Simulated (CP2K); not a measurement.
The system is Al2O3.

```xyz
5
Lattice="2.8843 0.0000 0.0000 -1.4422 2.4979 0.0000 0.0000 0.0000 9.3368" Properties=species:S:1:pos:R:3 pbc="T T T"
Al   -1.4290    2.4833    1.4142
Al   -1.4290    2.4833    7.9501
O    -0.0088    1.6750    2.0665
O     1.4334    0.8424    9.3276
O    -0.0088    1.6750    7.2519
```

The cell comes from a database or a generator and needn't be the stable form of this composition.

The cell isn't the ideal one: atoms moved 0.04 Å in one direction.

Base run:

```yaml
Program: CP2K 2026.2
Functional: PBE
Potentials_or_basis: POTENTIAL_UZH Al GTH-PBE-q3, O GTH-PBE-q6; ccGRB-D basis
Density_cutoff: 9524 eV
k_mesh: 11 × 11 × 3
Occupations: fermi-dirac, width 0.05 eV
Spin: no spin polarisation
```

Its results: band gap on the k mesh 5.07 eV, indirect (least direct gap 5.29 eV); pressure 4.0 GPa; largest force 0.919 eV/Å.

Q: The run is repeated on the same cell with these changes: potentials or basis from POTENTIAL_UZH Al GTH-PBE-q3, O GTH-PBE-q6; ccGRB-D basis to POTENTIAL_UZH Al GTH-PBE-q3, O GTH-PBE-q6; TZV2P-MOLOPT-PBE-GTH basis; basis sets from Al ccGRB-D-q3, O ccGRB-D-q6 to Al TZV2P-MOLOPT-PBE-GTH-q3, O TZV2P-MOLOPT-PBE-GTH-q6. What comes out?

A: Band gap on the k mesh 4.76 eV, indirect (least direct gap 5.01 eV); pressure -0.8 GPa; largest force 0.720 eV/Å.

Caveats: an odd mesh through Γ misses points on the zone boundary, where band edges often lie; the basis of atomic orbitals isn't converged, which shifts pressures, moduli and gaps.

Cost: of two timed runs behind this (PBE single point; inputs of 5 atoms), the shorter took 68 s of wall time and the longer 5.1 min, on one thread of Arm Neoverse V1. Launch command: `OMP_NUM_THREADS=1 cp2k.psmp -i al2o3_scf.inp -o al2o3_scf.out`. The hosts were shared with other jobs, which can slow a run.
